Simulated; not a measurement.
# Li2Si2O5: further runs on the relaxed cell

This session takes Li2Si2O5 and sets out to measure the bulk modulus from energies at several volumes.

Program: an electronic-structure code. Level of theory: DFT PBE, scalar-relativistic, plane waves, PAW. These are calculated values, not measurements.

### 1 The starting structure

The structure is orthorhombic, space group Ccc2 (No. 37). The conventional cell has a = 5.876 Å, b = 14.768 Å, c = 4.843 Å, α = 90.00°, β = 90.00°, γ = 90.00°. Around Li (site symmetry 1) lie 4 O at 1.95 to 2.08 Å. Around Si (site symmetry 1) lie 4 O at 1.59 to 1.67 Å. O (site symmetry 1) has 1 Si at 1.59 Å and 3 Li at 1.95 to 1.97 Å as nearest neighbours. O (site symmetry 1) has 2 Si at 1.67 Å and 1 Li at 2.08 Å as nearest neighbours. O (site symmetry 2) is surrounded by 2 Si at 1.63 Å.

Coordinates:

```
CELL_PARAMETERS angstrom
2.93814 -7.38410 0.00000
2.93814 7.38410 0.00000
0.00000 0.00000 4.84298
ATOMIC_POSITIONS crystal
Li 0.90547 0.79034 0.50300
Li 0.09453 0.20966 0.50300
Li 0.20966 0.09453 0.00300
Li 0.79034 0.90547 0.00300
Si 0.49229 0.19645 0.50823
Si 0.50771 0.80355 0.50823
Si 0.80355 0.50771 0.00823
Si 0.19645 0.49229 0.00823
O 0.24008 0.09704 0.60115
O 0.75992 0.90296 0.60115
O 0.90296 0.75992 0.10115
O 0.09704 0.24008 0.10115
O 0.72972 0.45551 0.67421
O 0.27028 0.54449 0.67421
O 0.54449 0.27028 0.17421
O 0.45551 0.72972 0.17421
O 0.50000 0.00000 0.56466
O 0.00000 0.50000 0.06466
```

It is the result of an earlier relaxation at this level (volume 11.67 Å³/atom; gap on the mesh: 5.21 eV).

### 2 The cell scaled to 0.97 of its volume

Input file input.yaml:

```yaml
crystal:
  lattice:
    - [2.9084614937, -7.3095061357, 0.0]
    - [2.9084614937, 7.3095061357, 0.0]
    - [0.0, 0.0, 4.7940565395]
  atoms:
    - { symbol: Li, position: [0.9054736526, 0.7903360684, 0.5030034477] }
    - { symbol: Li, position: [0.0945263474, 0.2096639316, 0.5030034477] }
    - { symbol: Li, position: [0.2096639316, 0.0945263474, 0.0030034477] }
    - { symbol: Li, position: [0.7903360684, 0.9054736526, 0.0030034477] }
    - { symbol: Si, position: [0.4922887025, 0.1964529519, 0.5082273255] }
    - { symbol: Si, position: [0.5077112975, 0.8035470481, 0.5082273255] }
    - { symbol: Si, position: [0.8035470481, 0.5077112975, 0.0082273255] }
    - { symbol: Si, position: [0.1964529519, 0.4922887025, 0.0082273255] }
    - { symbol: O, position: [0.2400763782, 0.0970365733, 0.601152194] }
    - { symbol: O, position: [0.7599236218, 0.9029634267, 0.601152194] }
    - { symbol: O, position: [0.9029634267, 0.7599236218, 0.101152194] }
    - { symbol: O, position: [0.0970365733, 0.2400763782, 0.101152194] }
    - { symbol: O, position: [0.7297245878, 0.4555057847, 0.6742063491] }
    - { symbol: O, position: [0.2702754122, 0.5444942153, 0.6742063491] }
    - { symbol: O, position: [0.5444942153, 0.2702754122, 0.1742063491] }
    - { symbol: O, position: [0.4555057847, 0.7297245878, 0.1742063491] }
    - { symbol: O, position: [0.5, 0.0, 0.5646613671] }
    - { symbol: O, position: [0.0, 0.5, 0.0646613671] }
basis:
  ecutwfc: 420
kpoints:
  mp_grid: { grid: [4, 4, 6] }
hamiltonian:
  xc: pbe
scf:
  occupations: { method: gaussian, width: 0.02 }
output:
  forces: true
  stress: true
  eigenvalues: true
relax:
  adjacent_minimum: "off"
  f_tol: 0.01
  max_steps: 30
  cell: { stress_tol: 0.1, fix: [volume] }
```

Command:

```sh
dft run input.yaml --threads 8 --pin off --max-ram 22528MiB --backend cpu --events-out ev --progress --plain --runs-dir out
```

Output:

```text
Warning: RAYON_NUM_THREADS=8 ignored (pool sized by the plan → 8); use --threads N
Engine: dft, aarch64-unknown-linux-gnu
Pseudopotentials: kind: paw
Pseudopotential: Li, paw, valence charge 3, recommended cutoff 420 eV (normal), Li.paw
Pseudopotential: Si, paw, valence charge 4, recommended cutoff 420 eV (normal), Si.paw
Pseudopotential: O, paw, valence charge 6, recommended cutoff 420 eV (normal), O.paw
Functional definition: PBE
  parameter kappa = 0.804
  parameter beta = 0.06672455060314922
  exchange = pbe_x(kappa = kappa, mu = beta*pi^2/3)
  correlation = pbe_c(beta = beta)
Crystal: 18 atoms, lattice volume = 203.838 Å³
Basis set: ecut = 420 eV, 3993 PW (Γ), exchange–correlation on 108×108×72 points (8 copies of the dense FFT grid, shifted against one another)
Bands: 62, of which v1, the nominal top of the filled ones, is band 44 counted from 1 (43 counted from 0)
Symmetry: 4 space group operations
Space group: Ccc2 (ITA 37), of the structure as read, at distance tolerance 5.9e-5 Å
k-points: 28 of 96 (time reversal used)
Non-local potential: Li, projectors of the file, l = 0: 3, l = 1: 2, l = 2: 1
Non-local potential: Si, projectors of the file, l = 0: 2, l = 1: 2, l = 2: 2
Non-local potential: O, projectors of the file, l = 0: 2, l = 1: 2, l = 2: 1
PAW form: soft (Blöchl's): semilocal exchange-correlation on the pseudo side does not see the compensation charge
PAW one-centre angular grid: Li, 110 points (default); XC on 64 Gauss nodes
PAW one-centre angular grid: Si, 110 points (default); XC on 64 Gauss nodes
PAW one-centre angular grid: O, 110 points (default); XC on 64 Gauss nodes
Initial density: superposition of atomic densities (neutral atoms: chi_scale 0, normalization atom), corrected by the library's trained network
Initial wavefunctions: pseudopotential atomic-orbital guess
Functional: x = pbe(κ = 0.804, μ = 0.2195149727645171), c = pbe(β = 0.06672455060314922)
SCF iter   1: F=—  HF=-9058.793197 eV  |F-HF|=—  |Δ(HF+E_count)|=         —  Δρ=1.46e-3  dr2=3.63e-3  ethr=1.77e-3  ⟨swp⟩=6.2  Hψ=7978  notcnv=0  defer=138
preconditioner: auto → Resta (q_TF=auto, 2.372 Å⁻¹)  ε∞=3.0  [insulator: Δε(μ)=5.373 eV  Ē_g=16.517 eV  σ=0.020 eV  W_gap=1.00  n_scr=44 (ndim 8)  ℏωp=23.3 eV  f_vac=0.114  D(μ)=0.00/eV (n_scr^D=0)  ε∞_Penn≈3.0]
SCF iter   2: F=—  HF=-9058.796707 eV  |F-HF|=—  |Δ(HF+E_count)|=   3.51e-3  Δρ=8.76e-4  dr2=7.85e-4  ethr=4.13e-6  ⟨swp⟩=2.3  Hψ=3420  notcnv=0  defer=328
SCF iter   3: F=—  HF=-9058.797289 eV  |F-HF|=—  |Δ(HF+E_count)|=   5.81e-4  Δρ=3.75e-4  dr2=2.09e-4  ethr=8.92e-7  ⟨swp⟩=2.0  Hψ=2213  notcnv=0  defer=328
SCF iter   4: F=—  HF=-9058.797548 eV  |F-HF|=—  |Δ(HF+E_count)|=   2.60e-4  Δρ=8.21e-5  dr2=1.18e-5  ethr=2.37e-7  ⟨swp⟩=2.0  Hψ=2305  notcnv=0  defer=328
SCF iter   5: F=—  HF=-9058.797239 eV  |F-HF|=—  |Δ(HF+E_count)|=   3.10e-4  Δρ=3.74e-5  dr2=2.70e-6  ethr=1.34e-8  ⟨swp⟩=2.0  Hψ=2640  notcnv=0  defer=328
SCF iter   6: F=—  HF=-9058.797240 eV  |F-HF|=—  |Δ(HF+E_count)|=   1.65e-6  Δρ=2.50e-5  dr2=9.26e-7  ethr=3.07e-9  ⟨swp⟩=2.0  Hψ=2470  notcnv=0  defer=328
SCF iter   7: F=-9058.797240 eV  HF=-9058.797240 eV  |F-HF|=3.74e-8  |Δ(HF+E_count)|=  4.29e-10  Δρ=3.83e-6  dr2=3.24e-8  ethr=1.14e-10  ⟨swp⟩=12.7  Hψ=10230  notcnv=0
SCF 1 converged in 7 iterations: F = -9058.797240 eV  dr2 = 3.24e-8
relax step   1: F+E_penalty+E_count = -9058.79724020 eV  Δ(F+E_penalty+E_count) = +0.000e0 eV  max|allowed force component| = 3.941e-1 eV/Å  Δτ_max = 0.0000 Å  P = +4.825 GPa  Ω = 203.838 Å³  fix = [volume]  reactions: volume +4.825 GPa  (7 SCF iters, dr2 threshold 1.00e-7 eV, accepted)
[... from here on, the SCF cycles and remarks between the steps are left out ...]
relax step   2: F+E_penalty+E_count = -9058.82272033 eV  Δ(F+E_penalty+E_count) = -2.548e-2 eV  max|allowed force component| = 2.044e-1 eV/Å  Δτ_max = 0.0092 Å  P = +3.981 GPa  Ω = 203.838 Å³  energy of the carried Pulay correction = +8.160e-15 eV  fix = [volume]  reactions: volume +3.981 GPa  (5 SCF iters, dr2 threshold 1.80e-6 eV, accepted)
relax step   3: F+E_penalty+E_count = -9058.83981642 eV  Δ(F+E_penalty+E_count) = -1.710e-2 eV  max|allowed force component| = 5.189e-2 eV/Å  Δτ_max = 0.0193 Å  P = +2.649 GPa  Ω = 203.838 Å³  energy of the carried Pulay correction = +4.800e-16 eV  fix = [volume]  reactions: volume +2.649 GPa  (6 SCF iters, dr2 threshold 1.80e-6 eV, accepted)
relax step   4: F+E_penalty+E_count = -9058.84103847 eV  Δ(F+E_penalty+E_count) = -1.222e-3 eV  max|allowed force component| = 4.578e-2 eV/Å  Δτ_max = 0.0047 Å  P = +2.543 GPa  Ω = 203.838 Å³  energy of the carried Pulay correction = +2.400e-16 eV  fix = [volume]  reactions: volume +2.543 GPa  (5 SCF iters, dr2 threshold 1.68e-7 eV, accepted)
relax step   5: F+E_penalty+E_count = -9058.84205865 eV  Δ(F+E_penalty+E_count) = -1.020e-3 eV  max|allowed force component| = 6.464e-2 eV/Å  Δτ_max = 0.0177 Å  P = +2.430 GPa  Ω = 203.838 Å³  energy of the carried Pulay correction = +4.800e-16 eV  fix = [volume]  reactions: volume +2.430 GPa  (7 SCF iters, dr2 threshold 1.31e-7 eV, accepted)
relax step   6: F+E_penalty+E_count = -9058.84164310 eV  Δ(F+E_penalty+E_count) = +4.156e-4 eV  max|allowed force component| = 1.288e-1 eV/Å  Δτ_max = 0.0068 Å  P = +2.448 GPa  Ω = 203.838 Å³  energy of the carried Pulay correction = +2.400e-16 eV  fix = [volume]  (5 SCF iters, dr2 threshold 2.61e-7 eV, rejected (line search))
relax step   7: F+E_penalty+E_count = -9058.84273955 eV  Δ(F+E_penalty+E_count) = -6.809e-4 eV  max|allowed force component| = 8.565e-3 eV/Å  Δτ_max = 0.0032 Å  P = +2.429 GPa  Ω = 203.838 Å³  energy of the carried Pulay correction = +2.400e-16 eV  fix = [volume]  reactions: volume +2.429 GPa  (8 SCF iters, accepted)
relax step   8: F+E_penalty+E_count = -9058.84273869 eV  Δ(F+E_penalty+E_count) = +8.594e-7 eV  max|allowed force component| = 8.566e-3 eV/Å  Δτ_max = 0.0000 Å  P = +2.430 GPa  Ω = 203.838 Å³  fix = [volume]  reactions: volume +2.430 GPa  stress off target by 4.86e-2 GPa on what of the cell is left free  SCF on the basis re-selected at this cell (its energy is not comparable with the rows above)  (4 SCF iters)
basis re-selected at this cell: Δ(F+E_penalty+E_count) = +8.594e-7 eV, ΔP = +0.002 GPa vs the last step (what re-selecting the basis moved, of the pressure what is left beyond the Pulay correction that the steps carried, after the strain that the cell walked since its last selection, with what the two solves' SCF thresholds leave and, on support functions, any second-order correction that the steps lacked; it is no measure of the basis error at this ecutwfc). The dense FFT grid was sized anew with the basis: this SCF ran on 54×54×32 points, the steps before it on 54×54×36, so part of this shift can come from that change (see relax.cell in the input reference). This SCF's stress stands 4.86e-2 GPa from its target on what of the cell is left free (relax.cell.stress_tol is 1.00e-1 GPa) and its largest allowed force component is 8.57e-3 eV/Å (relax.f_tol is 1.00e-2 eV/Å): within both
SCF converged after 4 iterations
Free energy (F): -9058.842739 eV
Harris-Foulkes:  -9058.842739 eV  (|F-HF|=1.51e-8)
Internal energy: -9058.842739 eV  (E = F + TS)
E sigma→0 (E₀):  -9058.842739 eV
Fermi energy:    5.375217 eV
--- Per-component energies (eV) ---
  E_band       = -616.911525
  E_kinetic    = 2054.422568
  E_local      = -5182.986615  (includes V_loc(G=0)·N_el)
  E_nonlocal   = 444.583205
  E_hartree    = 1847.283717
  E_xc         = -1013.596679
  E_vxc        = -1199.818840  (∫ρ·V_xc dr)
  E_paw        = -3724.538549  (= ΣΔE_a)
  E_vpaw       = -427.704726  (= ΣTr[D̂ρ^β])
  E_aug_tail   = 0.025564  (compensation charges beyond the density's cutoff)
  E_ewald      = -3484.035951
  E_smearing   = -0.000000  (= −TS)
  E_closure    = 0.000000  (closes the sum)
  Σ components = -9058.842739   (vs F -9058.842739, Δ=0.00e0)
--- Forces (eV/Å), atoms counted from 1 ---
  atom   1  Li    -0.00856568    -0.00135489    -0.00056493
  atom   2  Li     0.00856568     0.00135489    -0.00056493
  atom   3  Li     0.00856568    -0.00135489    -0.00056493
  atom   4  Li    -0.00856568     0.00135489    -0.00056493
  atom   5  Si     0.00129467     0.00189034    -0.00107228
  atom   6  Si    -0.00129467    -0.00189034    -0.00107228
  atom   7  Si    -0.00129467     0.00189034    -0.00107228
  atom   8  Si     0.00129467    -0.00189034    -0.00107228
  atom   9  O     -0.00179258    -0.00134499    -0.00231911
  atom  10  O      0.00179258     0.00134499    -0.00231911
  atom  11  O      0.00179258    -0.00134499    -0.00231911
  atom  12  O     -0.00179258     0.00134499    -0.00231911
  atom  13  O      0.00170000    -0.00014092     0.00541713
  atom  14  O     -0.00170000     0.00014092     0.00541713
  atom  15  O     -0.00170000    -0.00014092     0.00541713
  atom  16  O      0.00170000     0.00014092     0.00541713
  atom  17  O      0.00000000     0.00000000    -0.00294984
  atom  18  O      0.00000000     0.00000000    -0.00294984
  max |Σ_I F_I| component: 5.64e-5 eV/Å
--- Stress (GPa, compression-positive) ---
        2.381717       0.000000       0.000000
        0.000000       2.445656       0.000000
        0.000000       0.000000       2.463451
  P = ⅓ Tr σ = 2.4303 GPa (24.303 kbar)
--- Band table (eV; the first three rows and the last of 28) ---
  k-point 0: bands = ["-39.1243", "-39.0988", "-39.0767", "-39.0752", "-16.7331", "-16.2973", "-15.4795", "-15.0131", "-14.9910", "-14.9239", "-13.6175", "-13.5641", "-13.4622", "-13.4348", "-5.7640", "-4.8270", "-4.3448", "-3.1034", "-2.8703", "-2.7693", "-1.5452", "-1.3171", "-0.9125", "-0.8513", "-0.5704", "-0.0315", "-0.0069", "-0.0013", "0.1311", "0.3960", "0.7962", "0.8978", "0.9637", "1.1589", "1.3978", "1.4576", "1.8051", "1.8859", "1.9051", "1.9524", "2.3130", "2.3594", "2.3777", "2.6206", "8.0390", "10.7303", "11.6501", "11.6954", "11.7345", "12.1453", "12.2563", "12.5704", "12.7397", "12.8770", "12.8918", "12.9645", "13.3321", "13.9214", "14.4343", "14.5308", "14.5329", "14.8302"]
[... 3 lines left out ...]
--- Relaxed structure (7 steps of the walk, 6 accepted, 1 SCFs on fresh bases) ---
  F+E_penalty+E_count = -9058.84273869 eV   max|allowed force component| = 8.566e-3 eV/Å   (the final SCF, on the basis selected at the relaxed cell)
  cell:  # Å, volume = 203.8377 Å³
    - [2.904895916914753, -7.332038150740652, 0.0]
    - [2.904895916914753, 7.332038150740652, 0.0]
    - [0.0, 0.0, 4.785190290202276]
  atoms:
    - { symbol: Li, position: [0.9057603646667802, 0.7907393883945253, 0.5049362596309598] }
    - { symbol: Li, position: [0.09423963533321969, 0.20926061160547463, 0.5049362596309598] }
    - { symbol: Li, position: [0.20926061160547463, 0.09423963533321969, 0.004936259630959704] }
    - { symbol: Li, position: [0.7907393883945253, 0.9057603646667802, 0.004936259630959704] }
    - { symbol: Si, position: [0.49180356130556513, 0.19633845671548297, 0.5071184016960897] }
    - { symbol: Si, position: [0.5081964386944349, 0.8036615432845169, 0.5071184016960897] }
    - { symbol: Si, position: [0.8036615432845169, 0.5081964386944349, 0.007118401696089758] }
    - { symbol: Si, position: [0.19633845671548297, 0.49180356130556513, 0.007118401696089758] }
    - { symbol: O, position: [0.2393862365156209, 0.09796510144697673, 0.6034657722550569] }
    - { symbol: O, position: [0.760613763484379, 0.9020348985530233, 0.6034657722550569] }
    - { symbol: O, position: [0.9020348985530233, 0.760613763484379, 0.10346577225505678] }
    - { symbol: O, position: [0.09796510144697673, 0.2393862365156209, 0.10346577225505678] }
    - { symbol: O, position: [0.7348068245902591, 0.46002185272498475, 0.6684742558625218] }
    - { symbol: O, position: [0.26519317540974097, 0.5399781472750153, 0.6684742558625218] }
    - { symbol: O, position: [0.5399781472750153, 0.26519317540974097, 0.16847425586252177] }
    - { symbol: O, position: [0.46002185272498475, 0.7348068245902591, 0.16847425586252177] }
    - { symbol: O, position: [0.5, 0.0, 0.5698506208107439] }
    - { symbol: O, position: [0.0, 0.5, 0.06985062081074395] }
```

Wall time 43 s (8 threads of Arm Neoverse V1, shared host); peak memory 0.99 GiB.

Step by step:

| step | E - E(step 1) (eV/cell) | largest force component (eV/Å) | pressure (GPa) | volume (Å³) |
| --- | --- | --- | --- | --- |
| 1 | 0.0000 | 0.3941 | 4.82 | 203.84 |
| 2 | -0.0255 | 0.2044 | 3.98 | 203.84 |
| 3 | -0.0426 | 0.0519 | 2.65 | 203.84 |
| 4 | -0.0438 | 0.0458 | 2.54 | 203.84 |
| 5 | -0.0448 | 0.0646 | 2.43 | 203.84 |
| 6 | -0.0444 | 0.1288 | 2.45 | 203.84 |
| 7 | -0.0455 | 0.0086 | 2.43 | 203.84 |
| 8 | -0.0455 | 0.0086 | 2.43 | 203.84 |

Step 1 is the start. Step 8 repeats the geometry before it on a plane-wave basis chosen anew for that cell, so its energy need not be comparable with the rows above. Step 6 was tried and not accepted.

Lengths and angles in the start's conventional setting:

|  | before | after | change |
| --- | --- | --- | --- |
| a (Å) | 5.817 | 5.810 | -0.1 % |
| b (Å) | 14.619 | 14.664 | +0.3 % |
| c (Å) | 4.794 | 4.785 | -0.2 % |
| volume (Å³/atom) | 11.32 | 11.32 | 0.0 % |
| shortest distance (Å) | 1.579 | 1.590 | +0.7 % |
| space group (0.01 Å) | Ccc2 | Ccc2 | same |

The run keeps the 4 symmetry operations of the start, so it could not have lowered the symmetry.

### 3 The cell scaled to 1.03 of its volume

Edit input.yaml of step 2 so:

```diff
@@ -2,5 +2,5 @@
   lattice:
-    - [2.9084614937, -7.3095061357, 0.0]
-    - [2.9084614937, 7.3095061357, 0.0]
-    - [0.0, 0.0, 4.7940565395]
+    - [2.9672341262, -7.4572127219, 0.0]
+    - [2.9672341262, 7.4572127219, 0.0]
+    - [0.0, 0.0, 4.8909322671]
   atoms:
```

Command:

```sh
dft run input.yaml --threads 8 --pin off --max-ram 22528MiB --backend cpu --events-out ev --progress --plain --runs-dir out
```

Output (excerpt; [...] marks lines left out):

```text
[...]
relax step   8: F+E_penalty+E_count = -9058.84928304 eV  Δ(F+E_penalty+E_count) = -4.232e-4 eV  max|allowed force component| = 6.193e-3 eV/Å  Δτ_max = 0.0000 Å  P = -2.048 GPa  Ω = 216.446 Å³  fix = [volume]  reactions: volume -2.048 GPa  stress off target by 1.65e-2 GPa on what of the [...]
SCF converged after 4 iterations
Free energy (F): -9058.849283 eV
[...]
E sigma→0 (E₀):  -9058.849283 eV
[...]
    - { symbol: O, position: [0.7250709223451711, 0.45067673952267373, 0.6797775732966561] }
    - { symbol: O, position: [0.274929077654829, 0.5493232604773263, 0.6797775732966561] }
    - { symbol: O, position: [0.5493232604773263, 0.274929077654829, 0.17977757329665614] }
    - { symbol: O, position: [0.45067673952267373, 0.7250709223451711, 0.17977757329665614] }
    - { symbol: O, position: [0.5, 0.0, 0.5612204433740954] }
    - { symbol: O, position: [0.0, 0.5, 0.06122044337409537] }
```

Run time: 44 s. Hardware: 8 threads of Arm Neoverse V1, shared host; peak memory 1 GiB.

### 4 Point at V/V0 = 0.94

Input file input.yaml:

```yaml
crystal:
  lattice:
    - [2.8746343838, -7.2556571988, 0.0]
    - [2.8746343838, 7.2556571988, 0.0]
    - [0.0, 0.0, 4.7353409329]
  atoms:
    - { symbol: Li, position: [0.9057603647, 0.7907393884, 0.5049362596] }
    - { symbol: Li, position: [0.0942396353, 0.2092606116, 0.5049362596] }
    - { symbol: Li, position: [0.2092606116, 0.0942396353, 0.0049362596] }
    - { symbol: Li, position: [0.7907393884, 0.9057603647, 0.0049362596] }
    - { symbol: Si, position: [0.4918035613, 0.1963384567, 0.5071184017] }
    - { symbol: Si, position: [0.5081964387, 0.8036615433, 0.5071184017] }
    - { symbol: Si, position: [0.8036615433, 0.5081964387, 0.0071184017] }
    - { symbol: Si, position: [0.1963384567, 0.4918035613, 0.0071184017] }
    - { symbol: O, position: [0.2393862365, 0.0979651014, 0.6034657723] }
    - { symbol: O, position: [0.7606137635, 0.9020348986, 0.6034657723] }
    - { symbol: O, position: [0.9020348986, 0.7606137635, 0.1034657723] }
    - { symbol: O, position: [0.0979651014, 0.2393862365, 0.1034657723] }
    - { symbol: O, position: [0.7348068246, 0.4600218527, 0.6684742559] }
    - { symbol: O, position: [0.2651931754, 0.5399781473, 0.6684742559] }
    - { symbol: O, position: [0.5399781473, 0.2651931754, 0.1684742559] }
    - { symbol: O, position: [0.4600218527, 0.7348068246, 0.1684742559] }
    - { symbol: O, position: [0.5, 0.0, 0.5698506208] }
    - { symbol: O, position: [0.0, 0.5, 0.0698506208] }
basis:
  ecutwfc: 420
kpoints:
  mp_grid: { grid: [4, 4, 6] }
hamiltonian:
  xc: pbe
scf:
  occupations: { method: gaussian, width: 0.02 }
output:
  forces: true
  stress: true
  eigenvalues: true
relax:
  adjacent_minimum: "off"
  f_tol: 0.01
  max_steps: 30
  cell: { stress_tol: 0.1, fix: [volume] }
```

Command:

```sh
dft run input.yaml --threads 8 --pin off --max-ram 22528MiB --backend cpu --events-out ev --progress --plain --runs-dir out
```

Output (excerpt; [...] marks lines left out):

```text
[...]
relax step   8: F+E_penalty+E_count = -9058.69261549 eV  Δ(F+E_penalty+E_count) = -1.417e-4 eV  max|allowed force component| = 4.887e-3 eV/Å  Δτ_max = 0.0000 Å  P = +5.262 GPa  Ω = 197.533 Å³  fix = [volume]  reactions: volume +5.262 GPa  stress off target by 3.45e-2 GPa on what of the [...]
SCF converged after 5 iterations
Free energy (F): -9058.692615 eV
[...]
E sigma→0 (E₀):  -9058.692615 eV
[...]
    - { symbol: O, position: [0.7403263851977749, 0.46442768604691775, 0.6631119591722568] }
    - { symbol: O, position: [0.25967361480222495, 0.5355723139530822, 0.6631119591722568] }
    - { symbol: O, position: [0.5355723139530822, 0.25967361480222495, 0.16311195917225682] }
    - { symbol: O, position: [0.46442768604691775, 0.7403263851977749, 0.16311195917225682] }
    - { symbol: O, position: [0.5, 0.0, 0.575747716289656] }
    - { symbol: O, position: [0.0, 0.5, 0.07574771628965589] }
```

It took 39 s on 8 threads of Arm Neoverse V1, shared host; peak memory 0.96 GiB.

(Part 1 of 4 ends here.)
